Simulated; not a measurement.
Input, command and steps of a relaxation.

```yaml
crystal:
  lattice:
    - [3.6765772199, 0.0, 0.0]
    - [-1.83828861, 3.1840092714, 0.0]
    - [0.0, 0.0, 7.5722716501]
  atoms:
    - { symbol: Ta, position: [0.0, 0.0, 0.0] }
    - { symbol: Te, position: [0.6666666667, 0.3333333333, 0.756852837] }
    - { symbol: Te, position: [0.3333333333, 0.6666666667, 0.243147163] }
basis:
  ecutwfc: 420
kpoints:
  mp_grid: { grid: [12, 12, 6] }
hamiltonian:
  xc: pbe
scf:
  occupations: { method: gaussian, width: 0.1 }
output:
  forces: true
  stress: true
  eigenvalues: true
  write_density: true
  write_potential: true
  elf: true
  volumetric_format: npy
relax:
  adjacent_minimum: "off"
  f_tol: 0.01
  max_steps: 60
  cell: { stress_tol: 0.1 }
```

```bash
dft run input.yaml --threads 2 --pin off --max-ram 5120MiB --backend cpu --events-out ev --progress --plain --runs-dir out
```

Theory: DFT PBE, scalar-relativistic, plane waves, PAW.

Of 6 frames 5 are shown, positions in Å and forces in eV/Å; the SCF threshold varies from step to step. Steps run on the plane waves of an earlier cell, with a Pulay correction in the pressure. The basis is chosen afresh for the last frame, the zero of the energies, and at times for earlier ones too; energy and pressure step there, also at an unchanged geometry. The mark taken_back stands on steps that the optimiser undid.

```xyz
3
Lattice="3.6766 0.0000 0.0000 -1.8383 3.1840 0.0000 0.0000 0.0000 7.5723" Properties=species:S:1:pos:R:3:forces:R:3 pbc="T T T" step=1 free_energy_over_end_meV_per_atom=1.05 pressure_GPa=0.12
Ta    0.0000    0.0000    0.0000    0.0000    0.0000    0.0000
Te    1.8383    1.0613    5.7311    0.0000    0.0000    0.0742
Te    0.0000    2.1227    1.8412    0.0000    0.0000   -0.0742
3
Lattice="3.7294 0.0000 0.0000 -1.8647 3.2297 0.0000 0.0000 0.0000 7.5577" Properties=species:S:1:pos:R:3:forces:R:3 pbc="T T T" step=2 free_energy_over_end_meV_per_atom=2.61 pressure_GPa=0.29 taken_back
Ta    0.0000    0.0000    0.0000    0.0000    0.0000    0.0000
Te    1.8647    1.0766    5.7642    0.0000    0.0000   -0.2081
Te    0.0000    2.1531    1.7934    0.0000    0.0000    0.2081
3
Lattice="3.7011 0.0000 0.0000 -1.8506 3.2053 0.0000 0.0000 0.0000 7.5532" Properties=species:S:1:pos:R:3:forces:R:3 pbc="T T T" step=3 free_energy_over_end_meV_per_atom=0.13 pressure_GPa=-0.03
Ta    0.0000    0.0000    0.0000    0.0000    0.0000    0.0000
Te    1.8506    1.0684    5.7294    0.0000    0.0000   -0.0006
Te    0.0000    2.1368    1.8238    0.0000    0.0000    0.0006
3
Lattice="3.7010 0.0000 0.0000 -1.8505 3.2052 0.0000 0.0000 0.0000 7.5411" Properties=species:S:1:pos:R:3:forces:R:3 pbc="T T T" step=4 free_energy_over_end_meV_per_atom=0.11 pressure_GPa=-0.02
Ta    0.0000    0.0000    0.0000    0.0000    0.0000    0.0000
Te    1.8505    1.0684    5.7174    0.0000    0.0000   -0.0017
Te    0.0000    2.1368    1.8237    0.0000    0.0000    0.0017
3
Lattice="3.7017 0.0000 0.0000 -1.8508 3.2057 0.0000 0.0000 0.0000 7.4592" Properties=species:S:1:pos:R:3:forces:R:3 pbc="T T T" step=6 free_energy_over_end_meV_per_atom=0.00 pressure_GPa=0.01
Ta    0.0000    0.0000    0.0000    0.0000    0.0000    0.0000
Te    1.8508    1.0686    5.6361    0.0000    0.0000   -0.0018
Te    0.0000    2.1371    1.8230    0.0000    0.0000    0.0018
```

The run took 47 s on 2 threads of Arm Neoverse V1, with other jobs on the host, peak memory 0.51 GiB.

Spin–orbit coupling is left out, which can shift energies with elements as heavy as these. The cell holds layers, and where no dispersion correction was added their binding is poorly described.